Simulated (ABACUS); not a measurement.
VO2:

```
V O
1.0
     2.51207   -1.53360    0.00000
     2.51207    1.53360    0.00000
    -1.55291    0.00000    4.80323
V O
1 2
Direct
  0.00000 0.00000 0.00000
  0.26167 0.26167 0.79892
  0.73833 0.73833 0.20108
```

The cell comes from a database or a generator and needn't be the stable form of this composition.

Base run:

| Item | Value |
| --- | --- |
| Program | ABACUS 3.10.1 |
| Functional | PBEsol |
| Potentials or basis | SG15 ONCV 1.2 PBE |
| Cutoff | 1143 eV |
| Density cutoff | 4572 eV |
| Basis | plane waves |
| k mesh | 10 × 10 × 6 |
| Occupations | fermi-dirac, width 0.05 eV |
| Spin | collinear spin, ferromagnetic start |
| Starting moments | [2.0, 0.0, 0.0] μB |

Its results: band gap on the k mesh none (metal or under the smearing width); pressure -12.4 GPa; net moment 1.00 μB per cell; largest force 0.751 eV/Å.

Problem. After a change of settings the same cell gave: band gap on the k mesh none (metal or under the smearing width); pressure -13.2 GPa; net moment 1.00 μB per cell; largest force 0.770 eV/Å. Which change was it?
A. functional from PBEsol to SOGGA
B. functional from PBEsol to LDA
C. functional from PBEsol to PW91

Solution. A.

Caveats: the potentials were made for another functional, which shifts forces and pressure; semilocal functionals often make such compounds metallic where correlation or magnetic order opens a gap, which also shifts bond lengths.

Runs at the PBE level aren't shown here.

Wall time of the runs with 3 atoms in the input: PW91 single point, 3.7 min; LDA single point, 3.7 min; PBEsol single point, 5.1 min; SOGGA single point, 5.2 min. They ran on 4 MPI ranks of AMD EPYC (Zen 3). Launch command: `OMP_NUM_THREADS=1 mpirun -np 4 abacus > log`. Each time covers all that its run computed. The hosts were shared with other jobs, which can slow a run.
